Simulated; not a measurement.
The system is MnAu.

```xyz
2
Lattice="3.1887 0.0000 0.0000 0.0000 3.1887 0.0000 0.0000 0.0000 3.3099" Properties=species:S:1:pos:R:3 pbc="T T T"
Au    0.0000    0.0000    0.0000
Mn    1.5944    1.5944    1.6549
```

The cell comes from a database or a generator and needn't be the stable form of this composition.

Below is the output of the program for this cell. Logs are shortened: lines on timing, memory, paths and dates and some standing lists are left out, and cuts for length are marked.

```text
Warning: output.stress: scf.convergence.dr2_threshold = 1e-7 eV (the SCF's general default) is looser than the 2e-10 eV advised for a printed stress (1e-10 eV for each atom of the cell: 2). What an SCF threshold leaves in a stress goes as its square root, and in the free energy as the threshold itself, and one threshold admits the most on a small cell: of the crystals measured, under no hybrid functional and no lock of the moments, on runs that ended without the residual-converged pass, on stresses that held no estimate of that error, the worst erred by over 100 MPa in a component at 1e-7 eV an atom and by under 5 at 1e-10. Set scf.convergence.dr2_threshold to 2e-10 eV or tighter. The threshold is an SCF's pass mark: one that does not reach it within its budget of iterations ends unconverged, or closes short of it on a stop that the run arms, and scf.convergence.dr2_threshold's page says what that costs each kind of run
Warning: RAYON_NUM_THREADS=2 ignored (pool sized by the plan → 2); use --threads N
Engine: dft, aarch64-unknown-linux-gnu
Pseudopotentials: kind: paw
Pseudopotential: Au, paw, valence charge 19, recommended cutoff 420 eV (normal), Au.paw
Pseudopotential: Mn, paw, valence charge 15, recommended cutoff 420 eV (normal), Mn.paw
Functional definition: PBE
  parameter kappa = 0.804
  parameter beta = 0.06672455060314922
  exchange = pbe_x(kappa = kappa, mu = beta*pi^2/3)
  correlation = pbe_c(beta = beta)
Crystal: 2 atoms, lattice volume = 33.655 Å³
Basis set: ecut = 420 eV, 675 PW (Γ), exchange–correlation on 48×48×48 points (8 copies of the dense FFT grid, shifted against one another)
Bands: 24, of which v1, the nominal top of the filled ones, is band 17 counted from 1 (16 counted from 0)
Symmetry: 16 space group operations
Space group: P4/mmm (ITA 123), of the structure as read, at distance tolerance 3.2e-5 Å
Magnetic group: BNS 123.339 (UNI 999), of the structure as read, at distance tolerance 3.2e-5 Å
k-points: 40 of 343
Non-local potential: Au, projectors of the file, l = 0: 3, l = 1: 2, l = 2: 2, l = 3: 1
Non-local potential: Mn, projectors of the file, l = 0: 3, l = 1: 2, l = 2: 3, l = 3: 1
PAW form: soft (Blöchl's): semilocal exchange-correlation on the pseudo side does not see the compensation charge
PAW one-centre angular grid: Au, 590 points (default); XC on 64 Gauss nodes
PAW one-centre angular grid: Mn, 590 points (default); XC on 64 Gauss nodes
[... 18 lines left out ...]
SCF converged after 11 iterations
Stability checked in part: among states of this total moment the steps that led to this state did not find it unstable. No probe was made; neither looks for a lower state of another moment (fixed_total_moment; see scf.lower_state_search)
Magnetization: 6.0000 μB (20.0000 up, 14.0000 down)
Absolute magnetization: 6.0000 μB (∫|ρ↑−ρ↓|, with the PAW one-centre terms)
Spin contamination: 0.0066 ħ² per cell (⟨S²⟩ above its minimum at these occupations)
Per-site moments (μB) at R_I (Å): [(0.5917386577343625, 1.1537310003580281), (4.684004493825073, 1.1537310003580281)]
Free energy (F): -17046.250564 eV
Harris-Foulkes:  -17046.250564 eV  (|F-HF|=1.08e-9)
Internal energy: -17046.246744 eV  (E = F + TS)
E sigma→0 (E₀):  -17046.248654 eV
Entropy (-TS):   -0.003820 eV (-1.910 meV/atom)
Fermi energy:    17.884033 (↑ 20.166991, ↓ 15.601076) eV
--- Per-component energies (eV) ---
  E_band       = -493.762650
  E_kinetic    = 903.711126
  E_local      = -3754.317582  (includes V_loc(G=0)·N_el)
  E_nonlocal   = 323.296675
  E_hartree    = 1559.385028
  E_xc         = -340.552540
  E_vxc        = -419.211467  (∫ρ·V_xc dr)
  E_paw        = -11010.825230  (= ΣΔE_a)
  E_vpaw       = -666.012269  (= ΣTr[D̂ρ^β])
  E_aug_tail   = 0.001467  (compensation charges beyond the density's cutoff)
  E_ewald      = -4726.945689
  E_smearing   = -0.003820  (= −TS)
  E_closure    = 0.000000  (closes the sum)
  Σ components = -17046.250564   (vs F -17046.250564, Δ=0.00e0)
--- Forces (eV/Å), atoms counted from 1 ---
  atom   1  Au     0.00000000     0.00000000     0.00000000
  atom   2  Mn     0.00000000     0.00000000     0.00000000
  max |Σ_I F_I| component: 0.00e0 eV/Å
--- Stress (GPa, compression-positive) ---
       16.765424       0.000000       0.000000
        0.000000      16.765424       0.000000
        0.000000       0.000000      15.566790
  P = ⅓ Tr σ = 16.3659 GPa (163.659 kbar)
--- Band table (eV; the first three rows and the last of 80) ---
  k-point 0 ↑: bands = ["-88.9073", "-64.8742", "-40.3394", "-40.3280", "-40.3280", "-33.6036", "-33.6036", "-33.5971", "7.5624", "10.6600", "10.6661", "12.5356", "12.5356", "12.7259", "14.1973", "14.3892", "15.0752", "15.1342", "15.1342", "22.0483", "23.1293", "23.1293", "27.7437", "29.6239"]
  k-point 1 ↑: bands = ["-88.9073", "-64.8740", "-40.3432", "-40.3276", "-40.3276", "-33.6036", "-33.6036", "-33.6004", "7.8907", "10.7836", "10.8190", "12.5252", "12.5252", "12.8107", "14.0501", "14.4173", "14.8727", "14.8727", "14.9727", "20.2400", "23.8013", "23.8013", "28.9589", "29.6957"]
  k-point 2 ↑: bands = ["-88.9071", "-64.8736", "-40.3517", "-40.3268", "-40.3268", "-33.6080", "-33.6036", "-33.6036", "8.7938", "11.0963", "11.2015", "12.5119", "12.5119", "13.0379", "13.6697", "14.3520", "14.3520", "14.4664", "14.7060", "17.4607", "25.5341", "25.5341", "29.1182", "29.1761"]
  k-point 39 ↓: bands = ["-88.6339", "-59.9750", "-40.0442", "-40.0404", "-40.0404", "-28.8169", "-28.8168", "-28.8057", "11.7255", "11.8257", "11.8632", "14.0144", "14.1500", "15.6290", "16.4760", "16.5643", "19.2092", "19.2790", "20.7471", "22.5449", "23.5271", "23.6009", "24.7824", "25.8755"]
```

Question: Write the input and the command behind it.

Answer: Single point with PBE, collinear spin, ferromagnetic start. The files as run (others can give the same):

input.yaml
```yaml
crystal:
  lattice:
    - [3.188725, 0.0, 0.0]
    - [0.0, 3.188725, 0.0]
    - [0.0, 0.0, 3.309863]
  atoms:
    - { symbol: Au, position: [0.0, 0.0, 0.0] }
    - { symbol: Mn, position: [0.5, 0.5, 0.5], spin: 6.0 }
hamiltonian:
  xc: pbe
  pseudopotentials: { kind: paw }
magnetization:
  spin_polarized: true
  initial_magnetization: 6.0
  spin_locking: { lock_magnetization: hard }
kpoints:
  mp_grid: { grid: [7, 7, 7] }
scf:
  occupations: { method: fermi_dirac, width: 0.05 }
  lower_state_search: "off"
output:
  forces: true
  stress: true
  eigenvalues: true
  write_density: true
  write_potential: true
  elf: true
  volumetric_format: npy
```

Potentials or basis: built-in PAW.
The run is started by
```sh
$ dft run input.yaml --threads 2 --pin off --max-ram 5632MiB --backend cpu --events-out ev --progress --plain --runs-dir out
```

Caveat: the total moment is fixed, so each spin has its own Fermi level; the thresholds are loose for stress.

Cost: the PBE single point behind this (2 atoms in its input) took 2.9 s of wall time on 2 threads of Arm Neoverse V2, with a peak memory of 0.32 GiB. The host was shared, so the time is rough. The program was a development build.
